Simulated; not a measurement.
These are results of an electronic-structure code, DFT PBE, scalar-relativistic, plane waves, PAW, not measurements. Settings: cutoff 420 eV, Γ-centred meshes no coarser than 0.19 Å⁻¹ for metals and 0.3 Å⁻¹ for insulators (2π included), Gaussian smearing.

Temperature and zero-point effects are left out. The comparison covers the computed candidates alone. For metals, differences of a few meV/atom aren't resolved. No run is spin-polarised.

4 distinct structures were compared, and only named types are asked about.

(1) Which is lower for ScB₂, the fluorite or the AlB2 structure, and by how much?

(2) Which is lower for ScB₂, the MoSi2 (C11b) or the AlB2 structure, and by how much?

(3) Which is lower for ScB₂, the MoSi2 (C11b) or the fluorite structure, and by how much?

## Answers

(1) The AlB2 structure, by 1811 meV/atom. It takes 10.0 Å³/atom against 13.1.

(2) The AlB2 structure, by 1288 meV/atom. It takes 10.0 Å³/atom against 10.4.

(3) The MoSi2 (C11b) structure, by 523 meV/atom. It takes 10.4 Å³/atom against 13.1.

Timing: 7 of the runs behind this (PBE cell relaxation; inputs of 2 to 12 atoms) needed 7.2 s to 2.2 min of wall time each (median 34 s), on 1 to 4 threads of Arm Neoverse V1 (where recorded). Some hosts were shared, and the program was a development build.
